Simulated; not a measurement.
**Hf2Si (110): surface energy and levels**

Aim: for Hf2Si, cut the (110) surface, relax it and get its surface energy and levels.

Program: an electronic-structure code. Level of theory: DFT PBE, scalar-relativistic, plane waves, PAW. These are calculated values, not measurements.

1 further run of the same task is left out (set aside as unsound or not needed). Runs told in other sessions of the task aren't counted.

## Step 1: The structure to begin with

It takes space group I4/mcm (No. 140, tetragonal). The conventional cell has a = 6.584 Å, b = 6.584 Å, c = 5.193 Å, α = 90.00°, β = 90.00°, γ = 90.00°. Hf (site symmetry m2m) has 4 Si at 2.80 Å and 3 Hf at 2.92 to 3.12 Å in its first shell of neighbours. Around Si (site symmetry 422) lie 2 Si at 2.60 Å and 8 Hf at 2.80 Å.

As a file:

```cif
data_structure
_symmetry_space_group_name_H-M 'I4/mcm'
_symmetry_Int_Tables_number 140
_cell_length_a 6.5838
_cell_length_b 6.5838
_cell_length_c 5.1932
_cell_angle_alpha 90.000
_cell_angle_beta 90.000
_cell_angle_gamma 90.000
_cell_volume 225.10
loop_
_atom_site_label
_atom_site_type_symbol
_atom_site_symmetry_multiplicity
_atom_site_Wyckoff_symbol
_atom_site_fract_x
_atom_site_fract_y
_atom_site_fract_z
_atom_site_occupancy
Hf1 Hf 8 h 0.15690 0.34310 0.50000 1
Si1 Si 4 a 0.00000 0.00000 0.75000 1
```

It goes back to an entry of the Materials Project, which need not be the stable form.

It is the result of an earlier relaxation at this level (volume 18.76 Å³/atom; gap on the mesh: none (metal)).

## Step 2: Bulk reference on the slab's mesh

The input, input.yaml:

```yaml
crystal:
  lattice:
    - [5.1931501926, 0.0, 0.0]
    - [-2.5965750963, 4.6554195864, 0.0]
    - [2.5965750963, 0.0, 4.6554195864]
  atoms:
    - { symbol: Hf, position: [0.8431026422, 0.1862052845, 0.5] }
    - { symbol: Hf, position: [0.6568973578, 0.5, 0.1862052845] }
    - { symbol: Hf, position: [0.1568973578, 0.8137947155, 0.5] }
    - { symbol: Hf, position: [0.3431026422, 0.5, 0.8137947155] }
    - { symbol: Si, position: [0.75, 0.0, 0.0] }
    - { symbol: Si, position: [0.25, 0.0, 0.0] }
basis:
  ecutwfc: 420
kpoints:
  mp_grid: { grid: [8, 8, 8] }
hamiltonian:
  xc: pbe
scf:
  occupations: { method: gaussian, width: 0.1 }
output:
  forces: true
  stress: true
  eigenvalues: true
```

On the command line:

```sh
$ dft run input.yaml --threads 4 --pin off --max-ram 9216MiB --backend cpu --events-out ev --progress --plain --runs-dir out
```

The log of the run, cut to the lines that bear on the results:

```text
[...]
SCF converged after 8 iterations
Free energy (F): -64161.508361 eV
[...]
E sigma→0 (E₀):  -64161.501896 eV
Entropy (-TS):   -0.012930 eV (-2.155 meV/atom)
Fermi energy:    18.077658 eV
[...]
--- Forces (eV/Å), atoms counted from 1 ---
  atom   1  Hf     0.00000000     0.00443504     0.00000000
  atom   2  Hf     0.00000000     0.00000000     0.00443504
  atom   3  Hf     0.00000000    -0.00443504     0.00000000
  atom   4  Hf     0.00000000     0.00000000    -0.00443504
  atom   5  Si     0.00000000     0.00000000     0.00000000
  atom   6  Si     0.00000000    -0.00000000    -0.00000000
[...]
--- Stress (GPa, compression-positive) ---
        0.008047      -0.000000       0.000000
       -0.000000       0.011969       0.000000
        0.000000       0.000000       0.011969
  P = ⅓ Tr σ = 0.0107 GPa (0.107 kbar)
--- Band table (eV; the first three rows and the last of 59) ---
[...]
```

Wall time 7.9 s (4 threads of Arm Neoverse V1, shared host); peak memory 0.69 GiB.

The bulk reference has the slab's in-plane cell, mesh and smearing. Its energy with the smearing taken to zero: -10693.5836 eV/atom.

## Step 3: Cutting the (110) slab

Miller indices refer to the conventional cell of the relaxed bulk, I4/mcm (No. 140): a = 6.584 Å, b = 6.584 Å, c = 5.193 Å, α = 90.00°, β = 90.00°, γ = 90.00°.

The slab is a (110) slab, 12.5 Å thick as cut, with 15 Å of vacuum; its outer planes are Hf (top) and Hf (bottom).

The slab as cut. Its planes from the bottom up:

```tsv
plane	atoms per cell	height over the lowest (Å)
1	Hf2	0.00
2	Hf	1.46
3	Si2	2.33
4	Hf	3.19
5	Hf2	4.66
6	Hf	6.12
7	Si2	6.98
8	Hf	7.85
9	Hf2	9.31
10	Hf	10.77
11	Si2	11.64
12	Hf	12.51
```

## Step 4: The slab as cut, atoms at the bulk's places

The cell repeats along c, and a dipole correction in the vacuum removes the field between the copies.

The input, input.yaml:

```yaml
crystal:
  lattice:
    - [5.1931501926, 0.0, 0.0]
    - [-2.5965750963, 4.6554195864, 0.0]
    - [0.0, 0.0, 27.5054126942]
  atoms:
    - { symbol: Hf, position: [0.0931026422, 0.1862052845, 0.2726736037] }
    - { symbol: Hf, position: [0.4068973578, 0.8137947155, 0.2726736037] }
    - { symbol: Hf, position: [0.75, 0.5, 0.3257848251] }
    - { symbol: Si, position: [0.25, 0.0, 0.3573009394] }
    - { symbol: Si, position: [0.75, 0.0, 0.3573009394] }
    - { symbol: Hf, position: [0.25, 0.5, 0.3888170536] }
    - { symbol: Hf, position: [0.5931026422, 0.1862052845, 0.441928275] }
    - { symbol: Hf, position: [0.9068973578, 0.8137947155, 0.441928275] }
    - { symbol: Hf, position: [0.25, 0.5, 0.4950394965] }
    - { symbol: Si, position: [0.75, 0.0, 0.5265556107] }
    - { symbol: Si, position: [0.25, 0.0, 0.5265556107] }
    - { symbol: Hf, position: [0.75, 0.5, 0.558071725] }
    - { symbol: Hf, position: [0.0931026422, 0.1862052845, 0.6111829464] }
    - { symbol: Hf, position: [0.4068973578, 0.8137947155, 0.6111829464] }
    - { symbol: Hf, position: [0.75, 0.5, 0.6642941679] }
    - { symbol: Si, position: [0.25, 0.0, 0.6958102821] }
    - { symbol: Si, position: [0.75, 0.0, 0.6958102821] }
    - { symbol: Hf, position: [0.25, 0.5, 0.7273263963] }
basis:
  ecutwfc: 420
kpoints:
  mp_grid: { grid: [8, 8, 1] }
hamiltonian:
  xc: pbe
scf:
  occupations: { method: gaussian, width: 0.1 }
output:
  forces: true
  eigenvalues: true
  write_density: true
  write_potential: true
  elf: true
  volumetric_format: npy
efield:
  axis: 3
  dipole_correction: true
  ramp_width: 0.04
```

On the command line:

```sh
$ dft run input.yaml --threads 4 --pin off --max-ram 9216MiB --backend cpu --events-out ev --progress --plain --runs-dir out
```

The log of the run:

```text
Warning: RAYON_NUM_THREADS=4 ignored (pool sized by the plan → 4); use --threads N
Engine: dft, aarch64-unknown-linux-gnu
Pseudopotentials: kind: paw
Pseudopotential: Hf, paw, valence charge 26, recommended cutoff 420 eV (normal), Hf.paw
Pseudopotential: Si, paw, valence charge 4, recommended cutoff 420 eV (normal), Si.paw
Functional definition: PBE
  parameter kappa = 0.804
  parameter beta = 0.06672455060314922
  exchange = pbe_x(kappa = kappa, mu = beta*pi^2/3)
  correlation = pbe_c(beta = beta)
Crystal: 18 atoms, lattice volume = 664.979 Å³
Basis set: ecut = 420 eV, 12989 PW (Γ), exchange–correlation on 72×72×384 points (8 copies of the dense FFT grid, shifted against one another)
Bands: 202, of which v1, the nominal top of the filled ones, is band 168 counted from 1 (167 counted from 0)
Symmetry: 4 space group operations
Space group: Cmm2 (ITA 35), of the structure as read, at distance tolerance 8.7e-5 Å
k-points: 21 of 64
Non-local potential: Hf, projectors of the file, l = 0: 3, l = 1: 2, l = 2: 2, l = 3: 3
Non-local potential: Si, projectors of the file, l = 0: 2, l = 1: 2, l = 2: 2
PAW form: soft (Blöchl's): semilocal exchange-correlation on the pseudo side does not see the compensation charge
PAW one-centre angular grid: Hf, 590 points (default); XC on 64 Gauss nodes
PAW one-centre angular grid: Si, 110 points (default); XC on 64 Gauss nodes
Initial density: superposition of atomic densities (neutral atoms: chi_scale 0, normalization atom), corrected by the library's trained network
Initial wavefunctions: pseudopotential atomic-orbital guess
Functional: x = pbe(κ = 0.804, μ = 0.2195149727645171), c = pbe(β = 0.06672455060314922)
SCF iter   1: F=—  HF=-192477.264356 eV  |F-HF|=—  |Δ(HF+E_count)|=         —  Δρ=6.98e-3  dr2=1.63e1  ethr=1.77e-3  p=0.107 e·Å  D=2.92e-2 V/Å  ΔV_dip=-0.80 eV  dr2_dipole=5.17e0  V_vac-E_F(+/−)=3.41/4.22 eV  ⟨swp⟩=7.0  Hψ=15223  notcnv=0  defer=86
efield: sawtooth ramp at fractional position 0.9800 (placed from the atoms, in the widest stretch of the axis that holds none; the zero of the levels goes with the place), width 0.0400; the density the first Hamiltonian is built on has a dipole p = 0.107 e·Å; the dipole correction subtracts the counter field D = 2.92e-2 V/Å, which shifts the + side's vacuum level by -0.80 eV against the − side's; the planar-averaged density in the ramp window peaks in size at 1.5e-4 e/Å³
preconditioner: auto → LDOS  [metal: Δε(μ)=0.027 eV  Ē_g=16.463 eV  σ=0.100 eV  W_gap=0.15  n_scr=148 (ndim 8)  ℏωp=25.4 eV  f_vac=0.443  D(μ)=10.87/eV (n_scr^D=68)  β→1.0]
SCF iter   2: F=—  HF=-192476.963411 eV  |F-HF|=—  |Δ(HF+E_count)|=   3.01e-1  Δρ=6.27e-3  dr2=7.36e0  ethr=1.77e-3  p=0.024 e·Å  D=6.67e-3 V/Å  ΔV_dip=-0.18 eV  dr2_dipole=4.93e0  V_vac-E_F(+/−)=2.83/3.01 eV  ⟨swp⟩=2.0  Hψ=5138  notcnv=0  defer=509
SCF iter   3: F=—  HF=-192476.827056 eV  |F-HF|=—  |Δ(HF+E_count)|=   1.36e-1  Δρ=1.49e-3  dr2=4.53e-1  ethr=1.77e-3  p=0.095 e·Å  D=2.59e-2 V/Å  ΔV_dip=-0.71 eV  dr2_dipole=2.58e-1  V_vac-E_F(+/−)=2.87/3.59 eV  ⟨swp⟩=2.1  Hψ=4007  notcnv=0  defer=509
SCF iter   4: F=—  HF=-192476.813646 eV  |F-HF|=—  |Δ(HF+E_count)|=   1.34e-2  Δρ=6.34e-4  dr2=1.65e-2  ethr=1.35e-4  p=0.087 e·Å  D=2.36e-2 V/Å  ΔV_dip=-0.65 eV  dr2_dipole=2.48e-4  V_vac-E_F(+/−)=2.81/3.46 eV  ⟨swp⟩=2.0  Hψ=4916  notcnv=0  defer=505
SCF iter   5: F=—  HF=-192476.812607 eV  |F-HF|=—  |Δ(HF+E_count)|=   1.04e-3  Δρ=4.67e-4  dr2=2.00e-2  ethr=4.92e-6  p=0.085 e·Å  D=2.32e-2 V/Å  ΔV_dip=-0.64 eV  dr2_dipole=1.68e-2  V_vac-E_F(+/−)=2.78/3.42 eV  ⟨swp⟩=2.1  Hψ=6969  notcnv=0  defer=505
SCF iter   6: F=—  HF=-192476.812155 eV  |F-HF|=—  |Δ(HF+E_count)|=   4.52e-4  Δρ=2.00e-4  dr2=2.75e-3  ethr=4.92e-6  p=0.085 e·Å  D=2.31e-2 V/Å  ΔV_dip=-0.64 eV  dr2_dipole=2.02e-3  V_vac-E_F(+/−)=2.77/3.41 eV  ⟨swp⟩=2.0  Hψ=5334  notcnv=0  defer=505
SCF iter   7: F=—  HF=-192476.812278 eV  |F-HF|=—  |Δ(HF+E_count)|=   1.23e-4  Δρ=9.29e-5  dr2=3.49e-4  ethr=8.19e-7  p=0.084 e·Å  D=2.29e-2 V/Å  ΔV_dip=-0.63 eV  dr2_dipole=2.01e-4  V_vac-E_F(+/−)=2.77/3.40 eV  ⟨swp⟩=2.0  Hψ=5717  notcnv=0  defer=505
SCF iter   8: F=—  HF=-192476.812286 eV  |F-HF|=—  |Δ(HF+E_count)|=   7.92e-6  Δρ=3.68e-5  dr2=1.16e-5  ethr=1.04e-7  p=0.083 e·Å  D=2.27e-2 V/Å  ΔV_dip=-0.62 eV  dr2_dipole=5.66e-6  V_vac-E_F(+/−)=2.77/3.40 eV  ⟨swp⟩=2.0  Hψ=7275  notcnv=0  defer=505
SCF iter   9: F=—  HF=-192476.812961 eV  |F-HF|=—  |Δ(HF+E_count)|=   6.75e-4  Δρ=1.59e-5  dr2=7.54e-6  ethr=3.44e-9  p=0.083 e·Å  D=2.25e-2 V/Å  ΔV_dip=-0.62 eV  dr2_dipole=2.62e-6  V_vac-E_F(+/−)=2.77/3.39 eV  ⟨swp⟩=2.9  Hψ=9332  notcnv=0  defer=504
SCF iter  10: F=—  HF=-192476.812962 eV  |F-HF|=—  |Δ(HF+E_count)|=   1.11e-6  Δρ=7.24e-6  dr2=7.43e-7  ethr=2.24e-9  p=0.082 e·Å  D=2.24e-2 V/Å  ΔV_dip=-0.62 eV  dr2_dipole=5.38e-9  V_vac-E_F(+/−)=2.77/3.39 eV  ⟨swp⟩=2.0  Hψ=6572  notcnv=0  defer=504
SCF iter  11: F=—  HF=-192476.812963 eV  |F-HF|=—  |Δ(HF+E_count)|=   5.32e-7  Δρ=3.21e-6  dr2=1.60e-7  ethr=2.21e-10  p=0.082 e·Å  D=2.24e-2 V/Å  ΔV_dip=-0.62 eV  dr2_dipole=7.24e-8  V_vac-E_F(+/−)=2.78/3.39 eV  ⟨swp⟩=2.8  Hψ=7514  notcnv=0  defer=504
SCF iter  12: F=-192476.812963 eV  HF=-192476.812963 eV  |F-HF|=5.97e-9  |Δ(HF+E_count)|=   7.75e-8  Δρ=1.50e-6  dr2=3.97e-8  ethr=2.98e-11  p=0.082 e·Å  D=2.24e-2 V/Å  ΔV_dip=-0.62 eV  dr2_dipole=7.88e-9  V_vac-E_F(+/−)=2.78/3.39 eV  ⟨swp⟩=22.0  Hψ=42583  notcnv=0
SCF 1 converged in 12 iterations: F = -192476.812963 eV  dr2 = 3.97e-8
WARN: The output density's exchange-correlation potential varies sharply where the density is thin. Do not read a vacuum level from v_tot or v_xc, or from such a field of the output density. On a cell that repeats whose density bears no net charge and no dipole along the vacuum's axis use v_es (v_loc + v_h of the components); under efield.dipole_correction with no amplitude use v_es + v_field, which holds any external_charges[].barrier, or the levels of the report's work_function block, which leave it out; under a non-zero efield.amplitude the vacuum is tilted and has no level; on a cell that repeats and bears such a dipole with no correction it is tilted too, and efield.dipole_correction with no amplitude gives each side of its ramp a level where efield: is served; in a cell that repeats whose density bears a net charge (total_charge, or a fill off its count) it is curved and has none; of a slab under crystal.periodic whose density bears no net charge use v_es, which has a level on each side, short of where the two are joined; of another it falls or rises all the way out and has none; of a slab beside external_charges read slab_vacuum_level instead, which it has where they leave it neutral. The grid or the basis barely resolves most such structure, and the values can differ between equally converged runs; as a rule a tighter scf.convergence.dr2_threshold does not remove it. Where the density itself ripples (under the LDA too) a higher basis.ecutwfc lessens it. The files hold the spikes' plane waves up to the density's cutoff. Files: v_tot_of_output_density and the like, and their columns of v_z.tsv (output.write_potential); v_xc_of_output_density and the like, and their columns of v_comp_z.tsv (output.write_potential_components). Measured: with its Gaussian average of σ = 0.25 Å subtracted twice, the exchange-correlation potential is over 0.1 eV at 2186 of the grid points where the equally averaged density (valence and model cores) is under 1e-3 e/Å³, and 0.616 eV at the most among them, at an averaged density of 1.5e-7 e/Å³. The input density's (outcome.potential() and, of a run that writes arrays, v_tot and v_xc) is over 0.1 eV, so measured, at 4 points of its own thin density, 0.105 eV at the most. See output.write_potential in the manual, Limitations
SCF converged after 12 iterations
Free energy (F): -192476.812963 eV
Harris-Foulkes:  -192476.812963 eV  (|F-HF|=5.97e-9)
Internal energy: -192476.746463 eV  (E = F + TS)
E sigma→0 (E₀):  -192476.779713 eV
Entropy (-TS):   -0.066499 eV (-3.694 meV/atom)
Fermi energy:    7.779778 eV
Dipole field:    D = 0.022426 V/Å  (p = 0.082415 e·Å, saw-weighted, corrected)
Work function:   Φ+ = 2.7746 eV   Φ− = 3.3915 eV
Levels:          The Fermi level and band energies are counted from a zero that moves with the ramp; work functions are not
--- Per-component energies (eV) ---
  E_band       = -3234.554413
  E_kinetic    = 5321.390843
  E_local      = -537647.766073  (includes V_loc(G=0)·N_el)
  E_nonlocal   = -14781.526697
  E_hartree    = 265136.587520
  E_xc         = -3930.612020
  E_vxc        = -3473.661221  (∫ρ·V_xc dr)
  E_paw        = -86201.532012  (= ΣΔE_a)
  E_vpaw       = 17071.129384  (= ΣTr[D̂ρ^β])
  E_aug_tail   = 0.000020  (compensation charges beyond the density's cutoff)
  E_efield     = 0.000924  (sawtooth field / dipole correction)
  E_vefield    = 2.641442  (∫n·V_field dr)
  E_ewald      = 179626.711031
  E_smearing   = -0.066499  (= −TS)
  E_closure    = 0.000000  (closes the sum)
  Σ components = -192476.812963   (vs F -192476.812963, Δ=0.00e0)
--- Forces (eV/Å), atoms counted from 1 ---
  atom   1  Hf     0.00000000    -0.09903795     0.85643594
  atom   2  Hf     0.00000000     0.09903795     0.85643594
  atom   3  Hf    -0.00000000     0.00000000    -0.94448744
  atom   4  Si    -0.00000000     0.00000000    -0.21659981
  atom   5  Si     0.00000000     0.00000000    -0.21659981
  atom   6  Hf    -0.00000000     0.00000000    -0.35395354
  atom   7  Hf    -0.00000000     0.02531772    -0.00393992
  atom   8  Hf    -0.00000000    -0.02531772    -0.00393992
  atom   9  Hf     0.00000000     0.00000000     0.09148420
  atom  10  Si    -0.00000000     0.00000000     0.00600576
  atom  11  Si     0.00000000    -0.00000000     0.00600576
  atom  12  Hf    -0.00000000     0.00000000    -0.12240967
  atom  13  Hf     0.00000000    -0.11840025     0.14303898
  atom  14  Hf     0.00000000     0.11840025     0.14303898
  atom  15  Hf     0.00000000     0.00000000     0.38879264
  atom  16  Si    -0.00000000    -0.00000000     0.31454115
  atom  17  Si     0.00000000     0.00000000     0.31454115
  atom  18  Hf    -0.00000000     0.00000000    -1.25849765
  max |Σ_I F_I| component: 1.07e-4 eV/Å
--- Band table (eV; the first three rows and the last of 21) ---
  k-point 0: bands = ["-54.8697", "-54.4392", "-54.3874", "-54.0386", "-53.7212", "-53.6942", "-53.6767", "-53.6614", "-53.6423", "-53.6252", "-53.6115", "-53.5931", "-23.6782", "-23.4624", "-23.4260", "-23.3178", "-23.2248", "-23.2106", "-23.1231", "-22.9119", "-22.7917", "-22.7000", "-22.6901", "-22.6456", "-22.6071", "-22.6004", "-22.5668", "-22.5119", "-22.4981", "-22.4801", "-22.4583", "-22.4523", "-22.4474", "-22.4297", "-22.4238", "-22.4175", "-22.3634", "-22.3408", "-22.3261", "-22.3118", "-22.3049", "-22.1770", "-22.1461", "-22.0895", "-22.0531", "-22.0265", "-22.0198", "-22.0085", "-4.9030", "-4.8949", "-4.8911", "-4.8655", "-4.8616", "-4.7813", "-4.7789", "-4.4653", "-4.4559", "-4.4469", "-4.4429", "-4.4410", "-4.4176", "-4.4087", "-4.4015", "-4.3931", "-4.3923", "-4.3758", "-4.3682", "-4.3151", "-4.3139", "-4.0289", "-4.0227", "-4.0222", "-4.0181", "-4.0153", "-4.0106", "-4.0093", "-3.7144", "-3.7082", "-3.7033", "-3.7013", "-3.6990", "-3.6978", "-3.6975", "-3.6918", "-3.6894", "-3.6737", "-3.6716", "-3.6683", "-3.6582", "-3.6577", "-3.6577", "-3.6573", "-3.6560", "-3.6488", "-3.6469", "-3.6452", "-3.6402", "-3.6400", "-3.6382", "-3.6352", "-3.6351", "-3.6346", "-3.6344", "-3.6323", "-3.6309", "-3.6271", "-3.6245", "-3.6241", "-3.6232", "-3.6228", "-3.6187", "-3.6185", "-3.6169", "-3.6166", "-3.6150", "-3.6139", "-3.6134", "-3.6128", "-3.6092", "-3.6031", "-3.6005", "-3.5985", "-3.5953", "-3.5908", "-3.5849", "-3.5804", "-3.5780", "-3.5755", "-3.5729", "-3.5694", "-3.5600", "-3.5598", "-2.6981", "-2.3497", "-1.9100", "1.7635", "2.0012", "2.0189", "2.4135", "2.8344", "3.1395", "3.4307", "3.7613", "3.9015", "4.6938", "4.7090", "5.0656", "5.2256", "5.3577", "5.4416", "5.6844", "5.7538", "6.0770", "6.0967", "6.2957", "6.3390", "6.4061", "6.4737", "6.5343", "6.6384", "6.6935", "6.7711", "6.8108", "6.9704", "7.0276", "7.0871", "7.4585", "7.5617", "7.8136", "8.3947", "8.4506", "8.5479", "9.2312", "9.2517", "9.2867", "9.3971", "9.4999", "9.6952", "9.7456", "9.7558", "9.7795", "9.8057", "9.9078", "10.0052", "10.1049", "10.1104", "10.2624", "10.4666", "10.5702", "10.5730", "10.6462", "10.7906", "11.0878", "11.3467", "11.5036", "11.6689", "11.8400", "11.9273", "12.1008", "12.1071", "12.2519", "12.3347"]
[... 3 lines left out ...]
```

It took 3.1 min on 4 threads of Arm Neoverse V1, shared host; peak memory 3.7 GiB.

This gives work function 2.77 eV (top face), 3.39 eV (bottom face); dipole along +c 0.082 e·Å per cell.

Axes a, b and c in the maps are those of this run's conventional cell (a, b, c = 5.193, 9.311, 27.505 Å).

Density in a lattice plane of the grid's cell (edges 9.31 and 27.51 Å, at 0.000 of the third edge), which holds Hf.

Values in e/Å³, 12 rows by 6 columns:
```
0.00 0.00 0.00 0.00 0.00 0.00
0.00 0.00 0.00 0.00 0.00 0.00
0.06 0.77 0.77 0.06 0.03 0.03
0.25 0.16 0.16 0.25 3.13 3.13
0.33 0.68 0.68 0.33 0.63 0.63
0.26 2.95 2.95 0.26 0.16 0.16
0.40 0.48 0.48 0.40 0.93 0.93
0.27 0.16 0.16 0.27 2.67 2.67
0.46 1.30 1.30 0.46 0.05 0.05
0.00 0.00 0.00 0.00 0.00 0.00
0.00 0.00 0.00 0.00 0.00 0.00
0.00 0.00 0.00 0.00 0.00 0.00
```
Columns run along the first of these edges and rows up along the second, over one cell in 6 and 12 even steps from the bottom left corner. Atoms in the plane (fractional): Hf at (0.09, 0.27), Hf at (0.41, 0.27), Hf at (0.75, 0.33), Hf at (0.25, 0.39), Hf at (0.59, 0.44), Hf at (0.91, 0.44), Hf at (0.25, 0.50), Hf at (0.75, 0.56), Hf at (0.09, 0.61), Hf at (0.41, 0.61), Hf at (0.75, 0.66), Hf at (0.25, 0.73).

ELF in the same plane.

Ten even steps from ' ' (0.00) to '@' (0.84):
```
                
                
                
    ..          
::  @@  ::..::..
##::##::##::--::
::..**..::..@@..
==@@::@@==++..++
**--==--**..@@..
++..@@..++--++--
==++..++==@@..@@
::..@@..::..**..
##--::--##::%%::
::**--**::::%%::
::%%==%%::++::++
..  ++  ..::..::
                
                
                
                
```
Columns run along the first of these edges and rows up along the second, over one cell in 8 and 20 even steps from the bottom left corner. Atoms in the plane (fractional): Hf at (0.09, 0.27), Hf at (0.41, 0.27), Hf at (0.75, 0.33), Hf at (0.25, 0.39), Hf at (0.59, 0.44), Hf at (0.91, 0.44), Hf at (0.25, 0.50), Hf at (0.75, 0.56), Hf at (0.09, 0.61), Hf at (0.41, 0.61), Hf at (0.75, 0.66), Hf at (0.25, 0.73).

Both are smooth fields of the valence electrons: close to the nuclei they are not physical.

Maxima of ELF outside the ion cores: 0.86 on the Si–Hf line, 1.0 Å from Si; 0.80 beside Si, off the lines to its neighbours, 1.0 Å from Si; 0.75 between the atoms, 1.9 Å from Hf.

(Continued in part 2 of 2.)
